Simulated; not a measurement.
# SrGaSiH: the cell at several levels of theory

The task here is to estimate one member of a computed series from the others.

Program: an electronic-structure code. PAW datasets, plane waves, zero pressure. The values are computed, spin-unpolarised, and not measurements.

**The cell**

Space group P3m1 (No. 156), trigonal; a = 4.188 Å, c = 5.003 Å in the conventional setting, 19.00 Å³ an atom. Near Sr stand 3 H at 2.47 Å; near Ga stand 1 H at 1.77 Å and 3 Si at 2.47 Å; near Si stand 3 Ga at 2.47 Å; near H stand 1 Ga at 1.77 Å and 3 Sr at 2.47 Å.

As a file:

```cif
data_structure
_symmetry_space_group_name_H-M 'P 1'
_symmetry_Int_Tables_number 1
_cell_length_a 4.1881
_cell_length_b 4.1881
_cell_length_c 5.0025
_cell_angle_alpha 90.000
_cell_angle_beta 90.000
_cell_angle_gamma 120.000
_cell_volume 75.99
loop_
_atom_site_label
_atom_site_type_symbol
_atom_site_fract_x
_atom_site_fract_y
_atom_site_fract_z
_atom_site_occupancy
Sr1 Sr 0.00000 0.00000 0.00000 1
Ga1 Ga 0.66667 0.33333 0.54940 1
Si1 Si 0.33333 0.66667 0.44440 1
H1 H 0.66667 0.33333 0.90310 1
```

Set-up of the first run:

The input, input.yaml:

```yaml
crystal:
  lattice:
    - [4.1881, 0.0, 0.0]
    - [-2.09405, 3.6270009936, 0.0]
    - [0.0, 0.0, 5.0025]
  atoms:
    - { symbol: Sr, position: [0.0, 0.0, 0.0] }
    - { symbol: Ga, position: [0.6666666667, 0.3333333333, 0.5494] }
    - { symbol: Si, position: [0.3333333333, 0.6666666667, 0.4444] }
    - { symbol: H, position: [0.6666666667, 0.3333333333, 0.9031] }
kpoints:
  mp_grid: { grid: [6, 6, 6] }
hamiltonian:
  xc: pbe
scf:
  occupations: { method: fermi_dirac, width: 0.02 }
relax:
  f_tol: 0.005
  cell: {}
```

Started as:

```
$ dft run input.yaml --threads 2 --pin off --max-ram 2211MiB --backend cpu --events-out ev --progress --plain --runs-dir out
```

Among the steps run: PBE: cell and atoms; r2SCAN: cell and atoms; PBEsol: cell and atoms; Relaxing with LDA.

One of the session's tables, all rows but one given; the rest of the session is left out.

It belongs to the step «The cells side by side». 

```
 level  a (Å)  c (Å)  volume (Å³/atom)
   PBE  4.193  4.982            18.964
r2SCAN      ?      ?                 ?
PBEsol  4.152  4.828            18.020
   LDA  4.113  4.752            17.402
```

**Question.** Estimate the row for r2SCAN.

As computed: a (Å): 4.166; c (Å): 4.979; volume (Å³/atom): 18.710. In the column «a (Å)» it lies between PBEsol (4.152) and PBE (4.193).

In words: From the start to the first minimum the volume moved by -0.2 %. LDA gives the smallest cell and PBE the largest; they differ by 9.0 % in volume, a mean of 2.9 % in length.

Wall-clock times with 4 atoms in the input: PBE relaxation, 6.4 s; LDA relaxation, 9.1 s; PBEsol relaxation, 9.5 s; r2SCAN relaxation, 20 s. They ran on 2 threads of Intel Xeon 6975P-C (Granite Rapids). The times give a sense of scale, and aren't a controlled comparison. The hosts were shared, so the times are rough. The program was a development build.
